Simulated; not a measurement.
# AlPt3 (Pm-3m): further runs, part 2 of 2

Earlier steps stand in the parts before.

## (3) Single point, PBEsol0

Contents of input:

```
crystal:
  lattice:
    - [3.88993174, 0.0, 0.0]
    - [0.0, 3.88993174, 0.0]
    - [0.0, 0.0, 3.88993174]
  atoms:
    - { symbol: Pt, position: [0.5, 0.0, 0.5] }
    - { symbol: Pt, position: [0.5, 0.5, 0.0] }
    - { symbol: Pt, position: [0.0, 0.5, 0.5] }
    - { symbol: Al, position: [0.0, 0.0, 0.0] }
hamiltonian:
  xc: { exchange: pbesol, correlation: pbesol, exx: { coeff: 0.25 } }
  pseudopotentials: { kind: paw }
kpoints:
  mp_grid: { grid: [4, 4, 4] }
scf:
  occupations: { method: fermi_dirac, width: 0.05 }
output:
  forces: true
  stress: true
  eigenvalues: true
```

Potentials or basis: built-in PAW.

Output:

```text
Warning: output.stress: scf.convergence.dr2_threshold = 1e-7 eV (the SCF's general default) is looser than the 4e-10 eV advised for a printed stress (1e-10 eV for each atom of the cell: 4). What an SCF threshold leaves in a stress goes as its square root, and in the free energy as the threshold itself, and one threshold admits the most on a small cell: of the crystals measured, under no hybrid functional and no lock of the moments, on runs that ended without the residual-converged pass, on stresses that held no estimate of that error, the worst erred by over 100 MPa in a component at 1e-7 eV an atom and by under 5 at 1e-10. Set scf.convergence.dr2_threshold to 4e-10 eV or tighter. The threshold is an SCF's pass mark: one that does not reach it within its budget of iterations ends unconverged, or closes short of it on a stop that the run arms, and scf.convergence.dr2_threshold's page says what that costs each kind of run
Warning: output.stress: scf.exx.energy_threshold = 1e-6 eV is looser than the 4e-8 eV advised for a stress under a hybrid functional (1e-8 eV for each atom of the cell: 4). Every SCF of the exchange loop can meet its threshold on dr2 while the loop round them stops early: no threshold on dr2 bounds what that leaves in the stress. Set scf.exx.energy_threshold to 4e-8 eV or tighter. The threshold is the loop's pass mark: a loop that does not reach it within its budget of cycles ends unconverged, and scf.exx.energy_threshold's page has the law
GPUs: using 1 of 1 available (devices: 1).
Engine: dft, x86_64-unknown-linux-gnu
Pseudopotentials: kind: paw
Pseudopotential: Pt, paw, valence charge 18, recommended cutoff 420 eV (normal), Pt.paw
Pseudopotential: Al, paw, valence charge 3, recommended cutoff 420 eV (normal), Al.paw
Functional definition: unnamed
  parameter a_1 = 0.25
  exchange = (1 - a_1)*pbe_x(mu = 0.12345679012345678) + a_1*exact_x
  correlation = pbe_c(beta = 0.046)
device memory: the entry about to start is reckoned to put 0.7 GiB on a device that reports 68.5 GiB free (of which the cap on the GPU budget leaves the run 18.0 GiB)
GPU FFT provider: cuFFT
GPU libraries: cuBLAS 13.8.2, cuFFT 12.4.0, cuSOLVER 12.3.4
Crystal: 4 atoms, lattice volume = 58.861 Å³
Basis set: ecut = 420 eV, 1189 PW (Γ), exchange–correlation on 54×54×54 points (8 copies of the dense FFT grid, shifted against one another)
Bands: 35, of which v1, the nominal top of the filled ones, is band 29 counted from 1 (28 counted from 0)
Symmetry: 48 space group operations
Space group: Pm-3m (ITA 221), of the structure as read, at distance tolerance 3.9e-5 Å
k-points: 10 of 64
Non-local potential: Pt, projectors of the file, l = 0: 3, l = 1: 2, l = 2: 2, l = 3: 1
Non-local potential: Al, projectors of the file, l = 0: 2, l = 1: 2, l = 2: 1
PAW form: soft (Blöchl's): semilocal exchange-correlation on the pseudo side does not see the compensation charge
[... 66 lines left out ...]
E sigma→0 (E₀):  -37797.649912 eV
Entropy (-TS):   -0.005862 eV (-1.466 meV/atom)
Fermi energy:    19.443799 eV
--- Per-component energies (eV) ---
  E_band       = -662.765805
  E_kinetic    = 1942.696210
  E_local      = -5574.748046  (includes V_loc(G=0)·N_el)
  E_nonlocal   = 620.762734
  E_hartree    = 2160.195557
  E_xc         = -635.859518
  E_vxc        = -725.156189  (∫ρ·V_xc dr)
  E_exx        = -218.967442  (= α·E_x^exact, valence–valence)
  E_paw        = -28489.173047  (= ΣΔE_a)
  E_vpaw       = -808.777210  (= ΣTr[D̂ρ^β])
  E_aug_tail   = 0.000535  (compensation charges beyond the density's cutoff)
  E_ewald      = -7597.052483
  E_core_change = -5.501482  (= ΣΔE_core)
  E_smearing   = -0.005862  (= −TS)
  E_closure    = -0.000000  (closes the sum)
  Σ components = -37797.652843   (vs F -37797.652843, Δ=0.00e0)
--- Forces (eV/Å), atoms counted from 1 ---
  atom   1  Pt     0.00000000    -0.00000000     0.00000000
  atom   2  Pt     0.00000000    -0.00000000    -0.00000000
  atom   3  Pt     0.00000000    -0.00000000    -0.00000000
  atom   4  Al    -0.00000000     0.00000000    -0.00000000
  max |Σ_I F_I| component: 3.22e-28 eV/Å
--- Stress (GPa, compression-positive) ---
       -7.348734       0.000000       0.000000
        0.000000      -7.348734       0.000000
        0.000000       0.000000      -7.348734
  P = ⅓ Tr σ = -7.3487 GPa (-73.487 kbar)
--- Band table (eV; the first three rows and the last of 10) ---
  k-point 0: bands = ["-83.4308", "-83.3858", "-83.3858", "-36.5407", "-36.5407", "-36.5407", "-36.2901", "-36.2901", "-36.2901", "-36.1102", "-36.1102", "-36.1102", "7.4775", "10.9018", "12.4297", "12.4297", "12.4828", "12.4828", "12.4828", "16.1963", "16.1963", "16.1963", "17.7890", "17.7890", "19.7055", "20.2721", "20.2721", "20.2721", "20.7851", "20.7851", "20.7851", "27.0962", "28.4059", "28.4059", "30.0936"]
  k-point 1: bands = ["-83.4250", "-83.3914", "-83.3856", "-36.5071", "-36.5071", "-36.4791", "-36.2979", "-36.2979", "-36.2902", "-36.1741", "-36.1335", "-36.1335", "8.3378", "11.4336", "12.2490", "12.7197", "12.8935", "12.8935", "13.1668", "15.6686", "15.6686", "15.8049", "16.7616", "17.6907", "17.7645", "17.8922", "17.8922", "18.4874", "20.7508", "23.1914", "23.1914", "25.9227", "28.3946", "29.7339", "29.7339"]
  k-point 2: bands = ["-83.4158", "-83.4007", "-83.3857", "-36.4646", "-36.4646", "-36.3472", "-36.3159", "-36.3159", "-36.3103", "-36.2927", "-36.1594", "-36.1594", "10.4556", "10.5020", "12.4109", "13.0249", "13.5065", "13.5065", "14.3733", "15.1491", "15.1491", "15.3478", "15.5162", "16.1877", "16.6565", "16.6565", "16.8522", "18.0209", "20.7191", "24.8830", "26.5301", "26.5301", "26.5467", "26.5467", "28.5959"]
  k-point 9: bands = ["-83.4006", "-83.4006", "-83.4006", "-36.6644", "-36.4958", "-36.4958", "-36.4958", "-36.1408", "-36.1408", "-36.1408", "-36.1334", "-36.1334", "10.2141", "11.8512", "11.8512", "11.8512", "14.6528", "14.6528", "14.6528", "16.0521", "16.0521", "16.0521", "16.8816", "16.8816", "17.0647", "17.0647", "17.0647", "18.9897", "20.1248", "20.1248", "20.1248", "24.3168", "25.5374", "25.5374", "25.5374"]
```

Wall time 27 s (1 × NVIDIA H100 80GB HBM3 with 2 threads of AMD EPYC 7R13 (Zen 3), shared host); peak memory 1.5 GiB.

What came out:

```
Free energy            : -37797.6528 eV
Pressure               : -7.3 GPa
Band gap on the k mesh : none (metal or under the smearing width)
```

Levels at points of the mesh, in eV from the Fermi level:
```
              k point  band 25  band 26  band 27  band 28  band 29  band 30  band 31  band 32
   (0.00, 0.00, 0.00)     0.26     0.83     0.83     0.83     1.34     1.34     1.34     7.65
  (0.00, 0.00, -0.50)    -2.79    -2.79    -2.59    -1.42     1.28     5.44     7.09     7.09
 (0.00, -0.50, -0.50)    -3.29    -3.06    -2.31    -2.14    -1.21     2.72     2.72     8.17
(-0.50, -0.50, -0.50)    -2.38    -2.38    -2.38    -0.45     0.68     0.68     0.68     4.87
```

Caveat: the k mesh is coarse (spacing up to 0.40 Å⁻¹), so the values aren't converged, least of all with exact exchange; the PAW data sets come from PBE, with cores solved anew for the run's functional, which leaves a small shift of forces and pressure; the thresholds are loose for stress.

## (4) Single point, B3LYP

input: that of step 3 with these lines changed.

```diff
@@ -11,3 +11,3 @@
 hamiltonian:
-  xc: { exchange: pbesol, correlation: pbesol, exx: { coeff: 0.25 } }
+  xc: b3lyp
   pseudopotentials: { kind: paw }
```

Wall time 22 s (1 × NVIDIA H100 80GB HBM3 with 2 threads of AMD EPYC 7R13 (Zen 3), shared host); peak memory 1.5 GiB.

The run converged. Its results:

- Free energy: -38153.8891 eV
- Pressure: 9.6 GPa
- Band gap on the k mesh: none (metal or under the smearing width)

Levels at points of the mesh, in eV from the Fermi level:
```
              k point  band 25  band 26  band 27  band 28  band 29  band 30  band 31  band 32
   (0.00, 0.00, 0.00)     0.10     0.77     0.77     0.77     1.12     1.12     1.12     7.12
  (0.00, 0.00, -0.50)    -2.73    -2.73    -2.54    -1.39     1.06     5.02     6.77     6.77
 (0.00, -0.50, -0.50)    -3.21    -3.00    -2.25    -2.12    -1.15     2.45     2.45     7.86
(-0.50, -0.50, -0.50)    -2.20    -2.20    -2.20     0.23     0.48     0.48     0.48     4.45
```

Caveat: the k mesh is coarse (spacing up to 0.40 Å⁻¹), so the values aren't converged, least of all with exact exchange; the PAW data sets come from PBE, with cores solved anew for the run's functional, which leaves a small shift of forces and pressure; the thresholds are loose for stress. Spin-orbit coupling is left out, which matters for the levels of Pt.

## (5) The runs side by side

```csv
level,gap on the mesh (eV),pressure (GPa)
PBE0,none,-1.6
PBEsol0,none,-7.3
B3LYP,none,9.6
```

Alike in all rows: task single point; potentials or basis built-in PAW; no spin polarisation; cell as given; k mesh 4 × 4 × 4; cutoff (eV) 420; smearing fermi-dirac 0.05 eV; the mesh is coarse, so values aren't converged.

Caveats: all runs use coarse meshes; the PAW data sets come from PBE, with cores solved anew for the run's functional, which leaves a small shift of forces and pressure; the thresholds are loose for stress.

Absolute energies hang on the potentials; compare differences alone.
